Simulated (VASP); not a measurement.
Te2W, 3 atoms in the cell. The cell holds a slab with vacuum, 3 atoms: a = 3.561 Å, b = 3.561 Å, c = 17.382 Å, α = 90.00°, β = 90.00°, γ = 120.00°. 

* Program: VASP 6.6.1
* Task: single point
* Functional: PBE
* Dispersion: D3(BJ)
* Potentials or basis: VASP PAW PBE potentials, release 64 (Te, W_sv)
* Cutoff: 520 eV
* k mesh: 6 × 6 × 1
* Occupations: gaussian, width 0.1 eV
* Spin: no spin polarisation
* Dipole correction: no
* Further INCAR settings: ALGO = Normal; EDIFF = 1e-06; NBANDS = 20

Potentials or basis: VASP PAW PBE potentials, release 64 (Te, W_sv).

Launch:

```bash
$ cat potpaw_PBE.64/Te/POTCAR potpaw_PBE.64/W_sv/POTCAR > POTCAR
$ mpirun -np 1 vasp_std > vasp.out
```

Hardware: 1 thread of Intel(R) Xeon(R) 6975P-C (Granite Rapids), with other jobs on the host.

How long does it take, and how much memory?

Run time: 32 s on 1 thread of Intel(R) Xeon(R) 6975P-C (Granite Rapids) (shared host), peak memory 0.31 GiB. Counts: scf iterations 21, k points 7.
